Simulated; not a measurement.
# Te2W: reference runs, part 2 of 2

**4. Single point, PBE, 59.80 Å³/atom (volume scaled by 0.94)**

Contents of input.yaml:

```yaml
crystal:
  lattice:
    - [3.4879095565, 0.0, 0.0]
    - [-1.7439547783, 3.0206182821, 0.0]
    - [0.0, 0.0, 17.0275479566]
  atoms:
    - { symbol: W, position: [0.0, 0.0, 0.0] }
    - { symbol: Te, position: [0.3333333333, 0.6666666667, 0.10316687] }
    - { symbol: Te, position: [0.3333333333, 0.6666666667, 0.89683313] }
hamiltonian:
  xc: pbe
  pseudopotentials: { kind: paw }
kpoints:
  mp_grid: { grid: [9, 9, 2] }
scf:
  occupations: { method: fermi_dirac, width: 0.05 }
output:
  forces: true
  stress: true
  eigenvalues: true
```

Potentials or basis: built-in PAW.

Run with:

```bash
$ dft run input.yaml --threads 2 --pin off --max-ram 5120MiB --backend cpu --events-out ev --progress --plain --runs-dir out
```

The log of the run:

```text
Warning: RAYON_NUM_THREADS=2 ignored (pool sized by the plan → 2); use --threads N
Engine: dft, x86_64-unknown-linux-gnu
Pseudopotentials: kind: paw
Pseudopotential: W, paw, valence charge 14, recommended cutoff 420 eV (normal), W.paw
Pseudopotential: Te, paw, valence charge 16, recommended cutoff 420 eV (normal), Te.paw
Functional definition: PBE
  parameter kappa = 0.804
  parameter beta = 0.06672455060314922
  exchange = pbe_x(kappa = kappa, mu = beta*pi^2/3)
  correlation = pbe_c(beta = beta)
Crystal: 3 atoms, lattice volume = 179.396 Å³
Basis set: ecut = 420 eV, 3471 PW (Γ), exchange–correlation on 48×48×240 points (8 copies of the dense FFT grid, shifted against one another)
Bands: 28, of which v1, the nominal top of the filled ones, is band 23 counted from 1 (22 counted from 0)
Symmetry: 12 space group operations
Space group: P-6m2 (ITA 187), of the structure as read, at distance tolerance 5.6e-5 Å
k-points: 24 of 162 (time reversal used)
Non-local potential: W, projectors of the file, l = 0: 3, l = 1: 2, l = 2: 2, l = 3: 1
Non-local potential: Te, projectors of the file, l = 0: 2, l = 1: 2, l = 2: 2, l = 3: 2
PAW form: soft (Blöchl's): semilocal exchange-correlation on the pseudo side does not see the compensation charge
PAW one-centre angular grid: W, 590 points (default); XC on 64 Gauss nodes
PAW one-centre angular grid: Te, 590 points (default); XC on 64 Gauss nodes
Initial density: superposition of atomic densities (neutral atoms: chi_scale 0, normalization atom), corrected by the library's trained network
Initial wavefunctions: pseudopotential atomic-orbital guess
Functional: x = pbe(κ = 0.804, μ = 0.2195149727645171), c = pbe(β = 0.06672455060314922)
SCF iter   1: F=—  HF=-24344.784948 eV  |F-HF|=—  |Δ(HF+E_count)|=         —  Δρ=2.94e-3  dr2=7.84e-3  ethr=1.77e-3  ⟨swp⟩=9.1  Hψ=3482  notcnv=0
preconditioner: auto → Resta (q_TF=auto, 2.175 Å⁻¹)  ε∞=3.2  [insulator: Δε(μ)=1.132 eV  Ē_g=7.855 eV  σ=0.050 eV  W_gap=1.00  n_scr=28 (ndim 8)  ℏωp=11.8 eV  f_vac=0.575  D(μ)=0.00/eV (n_scr^D=0)  ε∞_Penn≈3.2  vacuum switching on, ρ_ref=4.5e-3 e/Å³]
SCF iter   2: F=—  HF=-24344.789314 eV  |F-HF|=—  |Δ(HF+E_count)|=   4.37e-3  Δρ=1.60e-3  dr2=2.34e-3  ethr=1.70e-5  ⟨swp⟩=2.0  Hψ=1487  notcnv=0  defer=6
SCF iter   3: F=—  HF=-24344.792069 eV  |F-HF|=—  |Δ(HF+E_count)|=   2.76e-3  Δρ=7.24e-4  dr2=3.05e-3  ethr=5.09e-6  ⟨swp⟩=2.2  Hψ=945  notcnv=0  defer=6
SCF iter   4: F=—  HF=-24344.791792 eV  |F-HF|=—  |Δ(HF+E_count)|=   2.77e-4  Δρ=1.24e-4  dr2=5.36e-5  ethr=5.09e-6  ⟨swp⟩=2.0  Hψ=793  notcnv=0  defer=6
SCF iter   5: F=—  HF=-24344.791842 eV  |F-HF|=—  |Δ(HF+E_count)|=   4.90e-5  Δρ=4.57e-5  dr2=6.51e-6  ethr=1.16e-7  ⟨swp⟩=2.0  Hψ=882  notcnv=0  defer=6
SCF iter   6: F=—  HF=-24344.791845 eV  |F-HF|=—  |Δ(HF+E_count)|=   3.05e-6  Δρ=1.40e-5  dr2=7.13e-7  ethr=1.41e-8  ⟨swp⟩=2.0  Hψ=846  notcnv=0  defer=6
SCF iter   7: F=-24344.791845 eV  HF=-24344.791845 eV  |F-HF|=1.11e-8  |Δ(HF+E_count)|=   1.59e-7  Δρ=2.75e-6  dr2=1.85e-8  ethr=2.17e-10  ⟨swp⟩=7.2  Hψ=3471  notcnv=0
SCF 1 converged in 7 iterations: F = -24344.791845 eV  dr2 = 1.85e-8
SCF converged after 7 iterations
Free energy (F): -24344.791845 eV
Harris-Foulkes:  -24344.791845 eV  (|F-HF|=1.11e-8)
Internal energy: -24344.791844 eV  (E = F + TS)
E sigma→0 (E₀):  -24344.791844 eV
Entropy (-TS):   -0.000001 eV (-0.000 meV/atom)
Fermi energy:    3.123912 eV
--- Per-component energies (eV) ---
  E_band       = -1072.685082
  E_kinetic    = 817.357499
  E_local      = -26951.540340  (includes V_loc(G=0)·N_el)
  E_nonlocal   = -617.879374
  E_hartree    = 13508.176630
  E_xc         = -517.423567
  E_vxc        = -449.705587  (∫ρ·V_xc dr)
  E_paw        = -17888.839823  (= ΣΔE_a)
  E_vpaw       = -887.267112  (= ΣTr[D̂ρ^β])
  E_aug_tail   = -0.000424  (compensation charges beyond the density's cutoff)
  E_ewald      = 7305.357556
  E_smearing   = -0.000001  (= −TS)
  E_closure    = -0.000000  (closes the sum)
  Σ components = -24344.791845   (vs F -24344.791845, Δ=0.00e0)
--- Forces (eV/Å), atoms counted from 1 ---
  atom   1  W      0.00000000     0.00000000     0.00000000
  atom   2  Te    -0.00000000    -0.00000000     1.36978251
  atom   3  Te    -0.00000000    -0.00000000    -1.36978251
  max |Σ_I F_I| component: 1.85e-17 eV/Å
--- Stress (GPa, compression-positive) ---
        3.084635       0.000000       0.000000
        0.000000       3.084635       0.000000
        0.000000       0.000000       4.297976
  P = ⅓ Tr σ = 3.4891 GPa (34.891 kbar)
--- Band table (eV; the first three rows and the last of 24) ---
  k-point 0: bands = ["-71.1265", "-35.4382", "-35.4157", "-35.4157", "-34.0317", "-34.0317", "-34.0139", "-34.0139", "-33.9628", "-33.9628", "-33.9532", "-33.9409", "-33.9409", "-33.9397", "-10.8030", "-9.4251", "-3.2372", "0.5722", "0.5722", "0.6296", "1.6032", "1.6032", "2.0653", "5.9251", "5.9251", "6.2980", "6.2980", "6.5672"]
  k-point 1: bands = ["-71.1265", "-35.4382", "-35.4157", "-35.4157", "-34.0317", "-34.0317", "-34.0139", "-34.0139", "-33.9628", "-33.9628", "-33.9532", "-33.9409", "-33.9409", "-33.9397", "-10.8030", "-9.4251", "-3.2372", "0.5722", "0.5722", "0.6296", "1.6032", "1.6032", "2.0653", "5.9251", "5.9251", "6.2980", "6.2980", "6.7159"]
  k-point 2: bands = ["-71.1260", "-35.4423", "-35.4277", "-35.4197", "-34.0289", "-34.0280", "-34.0157", "-34.0126", "-33.9631", "-33.9596", "-33.9530", "-33.9419", "-33.9391", "-33.9382", "-10.6101", "-9.3062", "-3.0242", "0.1079", "0.2939", "0.7336", "1.3396", "1.6742", "2.0350", "5.3495", "5.3763", "5.9146", "6.1505", "6.8836"]
  k-point 23: bands = ["-71.1217", "-35.5046", "-35.4808", "-35.4758", "-34.0189", "-34.0174", "-34.0140", "-33.9988", "-33.9704", "-33.9697", "-33.9305", "-33.9257", "-33.9231", "-33.9133", "-8.1067", "-7.8200", "-2.6397", "-2.4545", "-1.7238", "-0.7019", "-0.6976", "0.7379", "2.5626", "3.6843", "4.8365", "5.7016", "7.1130", "7.5217"]
```

Wall time 4.3 s (2 threads of Intel Xeon at 2.70GHz, shared host); peak memory 0.46 GiB.

What came out:

```yaml
Free_energy: -24344.7918 eV
Largest_force: 1.370 eV/Å
Band_gap_on_the_k_mesh: 1.12 eV, direct
```

Caveat: odd divisions of the mesh miss points on the zone boundary, where band edges often lie, so the gap on the mesh can be too wide; spin-orbit coupling is left out, which moves the levels of the heavy elements.

**5. Single point, PBE, 61.07 Å³/atom (volume scaled by 0.96)**

Changes to input.yaml since step 4:

```diff
@@ -2,5 +2,5 @@
   lattice:
-    - [3.4879095565, 0.0, 0.0]
-    - [-1.7439547783, 3.0206182821, 0.0]
-    - [0.0, 0.0, 17.0275479566]
+    - [3.5124731092, 0.0, 0.0]
+    - [-1.7562365546, 3.0418909427, 0.0]
+    - [0.0, 0.0, 17.1474642171]
   atoms:
```

Run with:

```bash
$ dft run input.yaml --threads 2 --pin off --max-ram 5120MiB --backend cpu --events-out ev --progress --plain --runs-dir out
```

It took 4.5 s on 2 threads of Intel Xeon at 2.70GHz, shared host; peak memory 0.46 GiB.

The run converged. Its results:

- Free energy: -24344.8615 eV
- Largest force: 0.979 eV/Å
- Band gap on the k mesh: 1.09 eV, direct

Caveat: odd divisions of the mesh miss points on the zone boundary, where band edges often lie, so the gap on the mesh can be too wide; spin-orbit coupling is left out, which moves the levels of the heavy elements.

**6. Single point, PBE, 62.34 Å³/atom (volume scaled by 0.98)**

Changes to input.yaml since step 5:

```diff
@@ -2,5 +2,5 @@
   lattice:
-    - [3.5124731092, 0.0, 0.0]
-    - [-1.7562365546, 3.0418909427, 0.0]
-    - [0.0, 0.0, 17.1474642171]
+    - [3.5366978272, 0.0, 0.0]
+    - [-1.7683489136, 3.0628701638, 0.0]
+    - [0.0, 0.0, 17.2657263281]
   atoms:
```

Potentials or basis: built-in PAW.

Run with:

```bash
$ dft run input.yaml --threads 2 --pin off --max-ram 5120MiB --backend cpu --events-out ev --progress --plain --runs-dir out
```

Run time: 5.4 s. Hardware: 2 threads of Intel Xeon at 2.70GHz, shared host; peak memory 0.47 GiB.

It converged, with:

| Property | Result |
| --- | --- |
| Free energy | -24344.9060 eV |
| Largest force | 0.618 eV/Å |
| Band gap on the k mesh | 1.05 eV, direct |

Caveat: odd divisions of the mesh miss points on the zone boundary, where band edges often lie, so the gap on the mesh can be too wide; spin-orbit coupling is left out, which moves the levels of the heavy elements.

**7. Single point, PBE, 63.62 Å³/atom**

Changes to input.yaml since step 6:

```diff
@@ -2,5 +2,5 @@
   lattice:
-    - [3.5366978272, 0.0, 0.0]
-    - [-1.7683489136, 3.0628701638, 0.0]
-    - [0.0, 0.0, 17.2657263281]
+    - [3.560595159, 0.0, 0.0]
+    - [-1.7802975795, 3.0835658603, 0.0]
+    - [0.0, 0.0, 17.38239018]
   atoms:
```

Run with:

```bash
$ dft run input.yaml --threads 2 --pin off --max-ram 5120MiB --backend cpu --events-out ev --progress --plain --runs-dir out
```

It took 5.5 s on 2 threads of Intel Xeon at 2.70GHz, shared host; peak memory 0.47 GiB.

It converged, with:

- Free energy: -24344.9280 eV
- Largest force: 0.286 eV/Å
- Band gap on the k mesh: 1.02 eV, direct

Caveat: odd divisions of the mesh miss points on the zone boundary, where band edges often lie, so the gap on the mesh can be too wide; spin-orbit coupling is left out, which moves the levels of the heavy elements.

**8. Single point, PBE, 64.89 Å³/atom (volume scaled by 1.02)**

Changes to input.yaml since step 7:

```diff
@@ -2,5 +2,5 @@
   lattice:
-    - [3.560595159, 0.0, 0.0]
-    - [-1.7802975795, 3.0835658603, 0.0]
-    - [0.0, 0.0, 17.38239018]
+    - [3.5841759466, 0.0, 0.0]
+    - [-1.7920879733, 3.1039874214, 0.0]
+    - [0.0, 0.0, 17.4975087016]
   atoms:
```

Run with:

```bash
$ dft run input.yaml --threads 2 --pin off --max-ram 5120MiB --backend cpu --events-out ev --progress --plain --runs-dir out
```

It took 4.8 s on 2 threads of Intel Xeon at 2.70GHz, shared host; peak memory 0.47 GiB.

Results (log left out):

```
Free energy            : -24344.9298 eV
Largest force          : 0.021 eV/Å
Band gap on the k mesh : 0.99 eV, direct
```

Caveat: odd divisions of the mesh miss points on the zone boundary, where band edges often lie, so the gap on the mesh can be too wide; spin-orbit coupling is left out, which moves the levels of the heavy elements.

**9. Single point, PBE, 66.16 Å³/atom (volume scaled by 1.04)**

Changes to input.yaml since step 8:

```diff
@@ -2,5 +2,5 @@
   lattice:
-    - [3.5841759466, 0.0, 0.0]
-    - [-1.7920879733, 3.1039874214, 0.0]
-    - [0.0, 0.0, 17.4975087016]
+    - [3.6074504685, 0.0, 0.0]
+    - [-1.8037252343, 3.1241437487, 0.0]
+    - [0.0, 0.0, 17.6111320717]
   atoms:
```

Potentials or basis: built-in PAW.

Run with:

```bash
$ dft run input.yaml --threads 2 --pin off --max-ram 5120MiB --backend cpu --events-out ev --progress --plain --runs-dir out
```

Run time: 5.8 s. Hardware: 2 threads of Intel Xeon at 2.70GHz, shared host; peak memory 0.48 GiB.

It converged, with:

```yaml
Free_energy: -24344.9134 eV
Largest_force: 0.304 eV/Å
Band_gap_on_the_k_mesh: 0.96 eV, direct
```

Caveat: odd divisions of the mesh miss points on the zone boundary, where band edges often lie, so the gap on the mesh can be too wide; spin-orbit coupling is left out, which moves the levels of the heavy elements.

**10. Single point, PBE, 67.43 Å³/atom (volume scaled by 1.06)**

Changes to input.yaml since step 9:

```diff
@@ -2,5 +2,5 @@
   lattice:
-    - [3.6074504685, 0.0, 0.0]
-    - [-1.8037252343, 3.1241437487, 0.0]
-    - [0.0, 0.0, 17.6111320717]
+    - [3.6304284796, 0.0, 0.0]
+    - [-1.8152142398, 3.1440432899, 0.0]
+    - [0.0, 0.0, 17.7233079119]
   atoms:
```

Run with:

```bash
$ dft run input.yaml --threads 2 --pin off --max-ram 5120MiB --backend cpu --events-out ev --progress --plain --runs-dir out
```

Wall time 6.6 s (2 threads of Intel Xeon at 2.70GHz, shared host); peak memory 0.48 GiB.

The run converged. Its results:

- Free energy: -24344.8809 eV
- Largest force: 0.565 eV/Å
- Band gap on the k mesh: 0.93 eV, direct

Caveat: odd divisions of the mesh miss points on the zone boundary, where band edges often lie, so the gap on the mesh can be too wide; spin-orbit coupling is left out, which moves the levels of the heavy elements.

**11. Equation of state, PBE**

Potentials or basis: built-in PAW.

This step only gathers the single runs of the series.

Results:

- Equilibrium volume: 64.37 Å³/atom
- Bulk modulus at fixed shape and positions: 40 GPa
- Pressure derivative of the bulk modulus: 4.5

Energy against volume, from the lowest point:
| volume (Å³/atom) | energy (meV/atom) |
| --- | --- |
| 59.799 | 45.97 |
| 61.071 | 22.76 |
| 62.343 | 7.93 |
| 63.616 | 0.60 |
| 64.888 | 0.00 |
| 66.160 | 5.43 |
| 67.433 | 16.28 |

Caveat: the cell was scaled at fixed shape and fractional positions, which overstates the stiffness of a crystal with free parameters, most of all of layers and chains.

**12. Summary**

```tsv
task	cell	gap on the mesh (eV)	largest force (eV/Å)
single point	as given	1.02	0.29
single point	atoms moved at random, drawn with an rms of 0.05 Å	1.04	0.67
equation of state	as given	-	-
```

Alike in all rows: level PBE; potentials or basis built-in PAW; no spin polarisation; k mesh 9 × 9 × 2; cutoff (eV) 420; smearing fermi-dirac 0.05 eV.

Caveats: odd divisions of the mesh miss points on the zone boundary, where band edges often lie, so the gap on the mesh can be too wide (some runs); spin-orbit coupling is left out, which moves the levels of the heavy elements (some runs); the cell was scaled at fixed shape and fractional positions, which overstates the stiffness of a crystal with free parameters, most of all of layers and chains (some runs).

Total energies depend on the potentials used, so only differences within one code and one set of settings carry meaning.
